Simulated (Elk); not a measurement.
# InP (F-43m) in Elk: notebook

One crystal, InP, is run at these levels: TB-mBJ; tasks: band structure.

Program: Elk 11.2.3 (patched build). These are calculated values, not measurements. Logs are shortened: lines on timing, memory, paths and dates and some standing lists are left out, and cuts for length are marked.

**Experimental background.**

A printed reference work, data compilation reports, for a bulk crystal of InP at 1.6 K: band gap 1.4236 eV (direct).

How close the calculation comes is told below.

### 1 The crystal as given

The structure is cubic, space group F-43m (No. 216). The conventional cell has a = 5.861 Å, b = 5.861 Å, c = 5.861 Å, α = 90.00°, β = 90.00°, γ = 90.00°. Around In (site symmetry -43m) lie 4 P at 2.54 Å. P (site symmetry -43m) has 4 In at 2.54 Å as nearest neighbours.

### 2 Band structure, TB-mBJ

Contents of elk.in:

```
tasks
  0
  21

xctype
  100 208 12

rgkmax
  8.0

gmaxvr
  14.0

lmaxapw
  9

lmaxo
  8

nrmtscf
  1.5

nempty
  8

epsengy
  1e-05

maxscl
  80

stype
  3

swidth
  0.001837466

metagga
  .true.

plot1d
  10 80
  0.0 0.0 0.0
  0.5 0.0 0.5
  0.5 0.25 0.75
  0.375 0.375 0.75
  0.0 0.0 0.0
  0.5 0.5 0.5
  0.625 0.25 0.625
  0.5 0.25 0.75
  0.5 0.5 0.5
  0.375 0.375 0.75

sppath
  './'

avec
  0.00000000000 5.53784240822 5.53784240822
  5.53784240822 0.00000000000 5.53784240822
  5.53784240822 5.53784240822 0.00000000000

atoms
  2
  'In.in'
  1
  0.0000000000 0.0000000000 0.0000000000   0.000 0.000 0.000
  'P.in'
  1
  0.7500000000 0.7500000000 0.7500000000   0.000 0.000 0.000

ngridk
  8 8 8
```

Contents of In.in:

```
 'In'                                       : spsymb
 'indium'                                   : spname
  -49.0000                                  : spzn
   209300.4102                              : spmass
  0.285714E-06    2.4800    54.7600    600    : rminsp, rmt, rmaxsp, nrmt
  16                                        : nstsp
   1   0   1   2.00000  T                   : nsp, lsp, ksp, occsp, spcore
   2   0   1   2.00000  T
   2   1   1   2.00000  T
   2   1   2   4.00000  T
   3   0   1   2.00000  T
   3   1   1   2.00000  T
   3   1   2   4.00000  T
   3   2   2   4.00000  T
   3   2   3   6.00000  T
   4   0   1   2.00000  T
   4   1   1   2.00000  F
   4   1   2   4.00000  F
   4   2   2   4.00000  F
   4   2   3   6.00000  F
   5   0   1   2.00000  F
   5   1   1   1.00000  F
   1                                        : apword
    0.1500   0  F                           : apwe0, apwdm, apwve
   0                                        : nlx
   5                                        : nlorb
   0   2                                    : lorbl, lorbord
    0.1500   0  F                           : lorbe0, lorbdm, lorbve
    0.1500   1  F
   1   2                                    : lorbl, lorbord
    0.1500   0  F                           : lorbe0, lorbdm, lorbve
    0.1500   1  F
   2   2                                    : lorbl, lorbord
    0.1500   0  F                           : lorbe0, lorbdm, lorbve
    0.1500   1  F
   1   2                                    : lorbl, lorbord
    0.1500   0  F                           : lorbe0, lorbdm, lorbve
   -2.7840   0  T
   2   2                                    : lorbl, lorbord
    0.1500   0  F                           : lorbe0, lorbdm, lorbve
   -0.6687   0  T
```

Contents of P.in:

```
 'P'                                        : spsymb
 'phosphorus'                               : spname
  -15.0000                                  : spzn
   56461.71230                              : spmass
  0.516398E-06    2.1000    39.7177    400    : rminsp, rmt, rmaxsp, nrmt
   7                                        : nstsp
   1   0   1   2.00000  T                   : nsp, lsp, ksp, occsp, spcore
   2   0   1   2.00000  T
   2   1   1   2.00000  T
   2   1   2   4.00000  T
   3   0   1   2.00000  F
   3   1   1   1.00000  F
   3   1   2   2.00000  F
   1                                        : apword
    0.1500   0  F                           : apwe0, apwdm, apwve
   0                                        : nlx
  4    : nlorb
   0   2                                    : lorbl, lorbord
    0.1500   0  F                           : lorbe0, lorbdm, lorbve
    0.1500   1  F
   1   2                                    : lorbl, lorbord
    0.1500   0  F                           : lorbe0, lorbdm, lorbve
    0.1500   1  F
   0   2                                    : lorbl, lorbord
    0.1500   0  F                           : lorbe0, lorbdm, lorbve
   -0.5151   0  T
   2   2
    0.3000   0  F
    0.3000   1  F
```

Potentials or basis: APW+lo.

On the command line:

```
$ OMP_NUM_THREADS=4 elk
```

INFO.OUT:

```text
┌─────────────────────────┐
│ Elk code version 11.2.3 │
└─────────────────────────┘

All units are atomic (Hartree, Bohr, etc.)

┌─────────────────────────────────────────────────┐
│ Ground-state run starting from atomic densities │
└─────────────────────────────────────────────────┘

Lattice vectors :
   0.000000000       5.537842408       5.537842408
   5.537842408       0.000000000       5.537842408
   5.537842408       5.537842408       0.000000000

Reciprocal lattice vectors :
 -0.5672954234      0.5672954234      0.5672954234
  0.5672954234     -0.5672954234      0.5672954234
  0.5672954234      0.5672954234     -0.5672954234

Unit cell volume      :    339.6657631
Brillouin zone volume :   0.7302773503

Muffin-tin inner radius fraction :   0.1000000000E-01

Nuclei treated as point charges

Species : 1 (In)
 parameters loaded from : In.in
 name : indium
 nuclear charge    :   -49.00000000
 electronic charge :    49.00000000
 atomic mass :    209300.4102
 muffin-tin radius :    2.480000000
 number of radial points in muffin-tin :   1797
 inner part over the whole radius :   0.9982033475E-02
 number on inner part of muffin-tin    :   1185
 approximate nuclear radius :   0.8768807633E-04
 number of mesh points to nuclear radius :    435
 atomic positions (lattice), magnetic fields (Cartesian) :
  1 :   0.00000000  0.00000000  0.00000000    0.00000000  0.00000000  0.00000000

Species : 2 (P)
 parameters loaded from : P.in
 name : phosphorus
 nuclear charge    :   -15.00000000
 electronic charge :    15.00000000
 atomic mass :    56461.71230
 muffin-tin radius :    2.100000000
 number of radial points in muffin-tin :   1197
 inner part over the whole radius :   0.9939966268E-02
 number on inner part of muffin-tin    :    784
 approximate nuclear radius :   0.6081821256E-04
 number of mesh points to nuclear radius :    261
 atomic positions (lattice), magnetic fields (Cartesian) :
  1 :   0.75000000  0.75000000  0.75000000    0.00000000  0.00000000  0.00000000

Total number of atoms per unit cell :    2
Total muffin-tin volume :    102.6839696
 ratio of muffin-tin to unit cell volume :   0.3023088599

Spin treatment :
 spin-unpolarised

Number of Bravais lattice symmetries :   48
Number of crystal symmetries         :   24
Crystal has no inversion symmetry
Complex Hermitian eigensolver will be used

k-point grid :      8     8     8
k-point offset :    0.000000000       0.000000000       0.000000000
k-point set is reduced with full crystal symmetry group
Total number of k-points :       43

Muffin-tin radius times maximum |G+k| :    8.000000000
 using average radius
[... 81 lines left out ...]
 core                        :    40.00000000
 valence                     :    24.00000000
 interstitial                :    2.116039165
 muffin-tins (core leakage)
  species : 1 (In)
   atom 1                    :    47.76125413     (  0.8990367678E-04)
  species : 2 (P)
   atom 1                    :    14.12270670     (  0.1434658403E-03)
 total in muffin-tins        :    61.88396084
 total calculated charge     :    63.99999764
 total charge                :    64.00000000
 error                       :   0.2362169816E-05

Tran-Blaha '09 constant c :    1.372219712

┌─────────────────┐
│ Loop number : 2 │
└─────────────────┘

Energies :
 Fermi                       :    -0.38772057482331
 sum of occupied eigenvalues :     -3930.8531065503
 electron kinetic            :      6628.9287006608
 core electron kinetic       :      6364.0124306626
 Coulomb                     :     -12758.539813546
 Coulomb potential           :     -10080.736974658
 nuclear-nuclear             :     -596.74385384066
 electron-nuclear            :     -14252.205815449
 Madelung                    :     -7718.1713262172
 xc potential                :     -479.04483255300
 exchange                    :      0.0000000000000
 correlation                 :      0.0000000000000
 electron entropic           :    -0.31766126850917E-04
 total energy                :     -6129.6111446516
[... 10 lines left out ...]
 core                        :    40.00000000
 valence                     :    24.00000000
 interstitial                :    2.137885475
 muffin-tins (core leakage)
  species : 1 (In)
   atom 1                    :    47.75299605     (  0.9166725886E-04)
  species : 2 (P)
   atom 1                    :    14.10911847     (  0.1460090663E-03)
 total in muffin-tins        :    61.86211453
 total calculated charge     :    63.99999246
 total charge                :    64.00000000
 error                       :   0.7541316791E-05

Tran-Blaha '09 constant c :    1.369361692

RMS change in Kohn-Sham potential (target) :    700.8792236     (   1000000.000    )
Absolute change in total energy (target)   :    95.50154426     (  0.1000000000E-05)

[... 31 loops left out; their totals and residuals stand in TOTENERGY.OUT and RMSDVS.OUT ...]

┌──────────────────┐
│ Loop number : 34 │
└──────────────────┘

Energies :
 Fermi                       :     0.19908302117274
 sum of occupied eigenvalues :     -3741.4494791476
 electron kinetic            :      6529.9247845712
 core electron kinetic       :      6314.1629537176
 Coulomb                     :     -12571.795927279
 Coulomb potential           :     -10022.700816204
 nuclear-nuclear             :     -596.74385384066
 electron-nuclear            :     -13938.018109947
 Madelung                    :     -7560.4455191776
 xc potential                :     -248.67344751529
 exchange                    :      0.0000000000000
 correlation                 :      0.0000000000000
 electron entropic           :    -0.19442186322853E-10
 total energy                :     -6041.8711427082
[... 10 lines left out ...]
 core                        :    40.00000000
 valence                     :    24.00000000
 interstitial                :    3.773440100
 muffin-tins (core leakage)
  species : 1 (In)
   atom 1                    :    47.12159815     (  0.2411091725E-03)
  species : 2 (P)
   atom 1                    :    13.10496175     (  0.5081369994E-03)
 total in muffin-tins        :    60.22655990
 total calculated charge     :    63.99937582
 total charge                :    64.00000000
 error                       :   0.6241803084E-03

Tran-Blaha '09 constant c :    1.219811485

RMS change in Kohn-Sham potential (target) :   0.2228216512E-01 (   1000000.000    )
Absolute change in total energy (target)   :   0.4816693036E-06 (  0.1000000000E-05)

Convergence targets achieved

┌──────────────────┐
│ Loop number : 35 │
└──────────────────┘

Energies :
 Fermi                       :     0.19908281248035
 sum of occupied eigenvalues :     -3741.4495206747
 electron kinetic            :      6529.9248659135
 core electron kinetic       :      6314.1630251675
 Coulomb                     :     -12571.796018513
 Coulomb potential           :     -10022.700901542
 nuclear-nuclear             :     -596.74385384066
 electron-nuclear            :     -13938.018206220
 Madelung                    :     -7560.4455677420
 xc potential                :     -248.67348504665
 exchange                    :      0.0000000000000
 correlation                 :      0.0000000000000
 electron entropic           :    -0.19443097867115E-10
 total energy                :     -6041.8711525993
[... 10 lines left out ...]
 core                        :    40.00000000
 valence                     :    24.00000000
 interstitial                :    3.773439377
 muffin-tins (core leakage)
  species : 1 (In)
   atom 1                    :    47.12159893     (  0.2411092074E-03)
  species : 2 (P)
   atom 1                    :    13.10496170     (  0.5081374736E-03)
 total in muffin-tins        :    60.22656062
 total calculated charge     :    63.99937582
 total charge                :    64.00000000
 error                       :   0.6241806767E-03

Tran-Blaha '09 constant c :    1.219811438

┌──────────────────────────────┐
│ Self-consistent loop stopped │
└──────────────────────────────┘

Warning : core states of species 1 leak from the muffin-tin :   0.2411092074E-03

Warning : core states of species 2 leak from the muffin-tin :   0.5081374736E-03

Wrote STATE.OUT
```

Run time: 1.9 min. Hardware: 4 threads of Arm Neoverse V1, shared host; peak memory 0.24 GiB.

Results:

```yaml
Band_gap_on_the_k_mesh: 1.71 eV, direct
Band_gap_along_the_path: 1.71 eV, direct
```

Levels at the corners of the path, in eV from the valence-band top:
```tsv
point	band 9	band 10	band 11	band 12	band 13	band 14	band 15	band 16
Γ	-11.28	0.00	0.00	0.00	1.71	4.62	4.62	4.62
X	-9.01	-5.35	-2.16	-2.16	2.43	2.88	10.00	10.40
W	-8.95	-5.20	-2.74	-2.66	4.77	4.96	6.23	6.65
K	-9.03	-5.21	-3.05	-1.80	3.00	4.94	8.00	8.03
Γ	-11.28	0.00	0.00	0.00	1.71	4.62	4.62	4.62
L	-9.64	-5.34	-0.90	-0.90	2.28	5.28	5.28	7.98
U	-9.03	-5.21	-3.05	-1.80	3.00	4.94	8.00	8.03
W	-8.95	-5.20	-2.74	-2.66	4.77	4.96	6.23	6.65
L	-9.64	-5.34	-0.90	-0.90	2.28	5.28	5.28	7.98
K	-9.03	-5.21	-3.05	-1.80	3.00	4.94	8.00	8.03
```

Caveat: this is a model potential without an energy functional, so only levels have meaning; spin-orbit coupling is left out, which moves the levels of the heavy elements; some core charge leaks from the spheres.

### 3 Band structure, TB-mBJ, spin-orbit coupling, no magnetisation

Changes to elk.in since step 2:

```diff
@@ -23,3 +23,3 @@
 nempty
-  8
+  12
 
@@ -36,2 +36,8 @@
   0.001837466
+
+spinorb
+  .true.
+
+cmagz
+  .true.
```

In.in is that of step 2.

P.in is that of step 2.

Potentials or basis: APW+lo.

On the command line:

```
$ OMP_NUM_THREADS=4 elk
```

Run time: 11 min. Hardware: 4 threads of Arm Neoverse V1, shared host; peak memory 0.78 GiB.

The run converged. Its results:

```
Band gap on the k mesh  : 1.68 eV, direct
Band gap along the path : 1.68 eV, direct
```

Levels at the corners of the path, in eV from the valence-band top:
| point | band 20 | band 21 | band 22 | band 23 | band 24 | band 25 | band 26 | band 27 | band 28 | band 29 |
| --- | --- | --- | --- | --- | --- | --- | --- | --- | --- | --- |
| Γ | -0.08 | 0.00 | 0.00 | 0.00 | 0.00 | 1.68 | 1.68 | 4.35 | 4.35 | 4.73 |
| X | -5.38 | -2.22 | -2.22 | -2.15 | -2.15 | 2.41 | 2.41 | 2.85 | 2.85 | 9.97 |
| W | -5.22 | -2.81 | -2.76 | -2.69 | -2.63 | 4.75 | 4.75 | 4.92 | 4.95 | 6.10 |
| K | -5.23 | -3.11 | -3.03 | -1.83 | -1.82 | 2.97 | 2.98 | 4.91 | 4.92 | 7.94 |
| Γ | -0.08 | 0.00 | 0.00 | 0.00 | 0.00 | 1.68 | 1.68 | 4.35 | 4.35 | 4.73 |
| L | -5.37 | -0.97 | -0.97 | -0.88 | -0.88 | 2.26 | 2.26 | 5.18 | 5.18 | 5.32 |
| U | -5.23 | -3.11 | -3.03 | -1.83 | -1.82 | 2.97 | 2.98 | 4.91 | 4.92 | 7.94 |
| W | -5.22 | -2.81 | -2.76 | -2.69 | -2.63 | 4.75 | 4.75 | 4.92 | 4.95 | 6.10 |
| L | -5.37 | -0.97 | -0.97 | -0.88 | -0.88 | 2.26 | 2.26 | 5.18 | 5.18 | 5.32 |
| K | -5.23 | -3.11 | -3.03 | -1.83 | -1.82 | 2.97 | 2.98 | 4.91 | 4.92 | 7.94 |

Caveat: this is a model potential without an energy functional, so only levels have meaning; spin-orbit coupling enters by a second variation, which tends to give splittings of heavy p shells too low and no reliable volumes; some core charge leaks from the spheres.

### 4 Comparison with measurements

Step 2. A measured gap of InP is 1.4236 eV (direct; 1.6 K; a printed reference work, data compilation); the calculated 1.71 eV misses it by +0.29 eV. Spin-orbit coupling on In is left out. The value is that of TB-mBJ, without temperature or zero-point motion.

Step 3. Measured gap of InP: 1.4236 eV (direct; 1.6 K; a printed reference work, data compilation). This calculation gives 1.68 eV (+0.26 eV). The value is that of TB-mBJ, without temperature or zero-point motion.
